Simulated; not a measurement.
The system is TiS3.

```
Ti S
1.0
     4.94760    0.00000    0.00000
     0.00000    3.37870    0.00000
    -1.15954    0.00000    8.67071
Ti S
2 6
Direct
  0.71280 0.75000 0.84900
  0.28720 0.25000 0.15100
  0.11170 0.75000 0.32700
  0.88830 0.25000 0.67300
  0.23990 0.75000 0.94860
  0.76010 0.25000 0.05140
  0.53860 0.75000 0.32360
  0.46140 0.25000 0.67640
```

Base run:

```yaml
Program: an electronic-structure code
Functional: LDA
Potentials_or_basis: built-in PAW
Cutoff: "420 eV (not typed: the program's choice for these potentials)"
k_mesh: 5 × 6 × 3
Occupations: fermi-dirac, width 0.05 eV
Spin: no spin polarisation
Hubbard_terms: Ti d U = 5 eV
```

Its results: band gap on the k mesh 0.72 eV, indirect (least direct gap 1.07 eV); pressure -2.2 GPa; largest force 1.076 eV/Å.

The run is repeated on the same cell with these changes: hubbard terms from Ti d U = 5 eV to Ti d U = 6 eV. What comes out?

Band gap on the k mesh 0.72 eV, indirect (least direct gap 1.11 eV); pressure -1.5 GPa; largest force 1.037 eV/Å.

Caveats: odd divisions of the mesh miss points on the zone boundary, where band edges often lie, so the gap on the mesh can be too wide; the PAW data sets come from PBE, with cores solved anew for the run's functional, which leaves a small shift of forces and pressure; forces of over 1 eV/Å show positions far from the minimum, so gaps and moduli don't describe the material at rest.

A k mesh can miss the band edges.

Time and hardware: of two timed runs behind this (LDA+U single point; inputs of 8 atoms), the shorter needed 3.7 s of wall time and the longer 4.7 s, on 4 threads of Arm Neoverse V2. Launch command: `dft run input.yaml --threads 4 --pin off --max-ram 11264MiB --backend cpu --events-out ev --progress --plain --runs-dir out`. The hosts were shared with other jobs. The program was a development build.
